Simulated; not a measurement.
Crystal: NiS.

```
Ni S
1.0
     3.42500    0.00000    0.00000
    -1.71250    2.96614    0.00000
     0.00000    0.00000    5.34000
Ni S
2 2
Direct
  0.00000 0.00000 0.50000
  0.00000 0.00000 0.00000
  0.66667 0.33333 0.75000
  0.33333 0.66667 0.25000
```

| Quantity | Value |
| --- | --- |
| Program | unnamed code |
| Task | relaxation of cell and atoms |
| Functional | PBE |
| Potentials or basis | built-in PAW |
| Cutoff | 420 eV (not typed: the program's choice for these potentials) |
| k mesh | 9 × 9 × 5 |
| Occupations | fermi-dirac, width 0.05 eV |
| Spin | collinear spin, ferromagnetic start |
| Starting moments | [1.0, 1.0, 0.0, 0.0] μB |

At the start: volume 13.56 Å³/atom.

Problem. How do energy, volume and symmetry change on relaxing?

Solution. It ends after 5 steps and the volume is 13.39 Å³/atom (-1.3 %); space group P6_3/mmc (No. 194, to 0.05 Å); moment 0.00 μB per cell.

The path:
```tsv
step	energy change (eV)	largest force (eV/Å)	volume (Å³)
1	0.0000	0.0000	54.25
2	-0.0154	0.0000	53.92
3	-0.0190	0.0000	53.54
4	-0.0191	0.0000	53.55
5	-0.0188	0.0000	53.55
```

Final structure:
```yaml
crystal:
  lattice:
    - [3.45020, 0.00000, 0.00000]
    - [-1.72510, 2.98796, 0.00000]
    - [0.00000, 0.00000, 5.19481]
  atoms:
    - { symbol: Ni, position: [0.00000, 0.00000, 0.50000] }
    - { symbol: Ni, position: [0.00000, 0.00000, 0.00000] }
    - { symbol: S, position: [0.66667, 0.33333, 0.75000] }
    - { symbol: S, position: [0.33333, 0.66667, 0.25000] }
```

Caveat: the plane-wave basis is chosen anew once the cell has moved, so the energies of steps on either side of that aren't comparable; the starting moments weren't kept.

Timing: the PBE cell relaxation behind this (4 atoms in its input) took 41 s of wall time on 2 threads of Intel Xeon at 2.5 GHz (Skylake/Cascade Lake), with a peak memory of 0.43 GiB. Command: `dft run input.yaml --threads 2 --pin off --max-ram 5632MiB --backend cpu --events-out ev --progress --plain --runs-dir out`. The host was shared, and the program was a development build.
